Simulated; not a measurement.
A plane-wave DFT run (scalar-relativistic PAW potentials unless the input names others): input and command.

```yaml
crystal:
  lattice:
    - [3.0974787953, 0.0, 0.0]
    - [0.0, 3.0974787953, 0.0]
    - [0.0, 0.0, 25.5707447823]
  atoms:
    - { symbol: Nb, position: [0.0, 0.0, 0.3324111234] }
    - { symbol: "N", position: [0.5, 0.5, 0.3324111234] }
    - { symbol: Nb, position: [0.5, 0.5, 0.4180655805] }
    - { symbol: "N", position: [0.0, 0.0, 0.4180655805] }
    - { symbol: Nb, position: [0.0, 0.0, 0.5014188624] }
    - { symbol: "N", position: [0.5, 0.5, 0.5106193669] }
    - { symbol: Nb, position: [0.5, 0.5, 0.6011874528] }
    - { symbol: "N", position: [0.0, 0.0, 0.58404407] }
    - { symbol: B, position: [0.0, 0.0, 0.6410838344] }
basis:
  ecutwfc: 420
kpoints:
  mp_grid: { grid: [9, 9, 1] }
hamiltonian:
  xc: pbesol
scf:
  max_iter: 60
output:
  forces: true
  eigenvalues: true
efield:
  axis: 3
  dipole_correction: true
  ramp_width: 0.04
```

```bash
dft run input.yaml --threads 2 --pin off --max-ram 5120MiB --backend cpu --events-out ev --progress --plain --runs-dir out
```

Task: What is wrong with this input?

Result: The program refuses it, because of no occupation method (scf.occupations: {"method": "gaussian", "width": 0.1} → not typed). With the sound run's settings it is accepted.

Abridged log:
```
Error: YAML parse error: `scf.occupations.method` is required: fixed only where the cell keeps a band gap throughout the run, explicit beside scf.occupations.values (under evaluate: without them), else a smearing such as fermi_dirac (scf.occupations.width is optional; its entry in the input reference gives the default)
```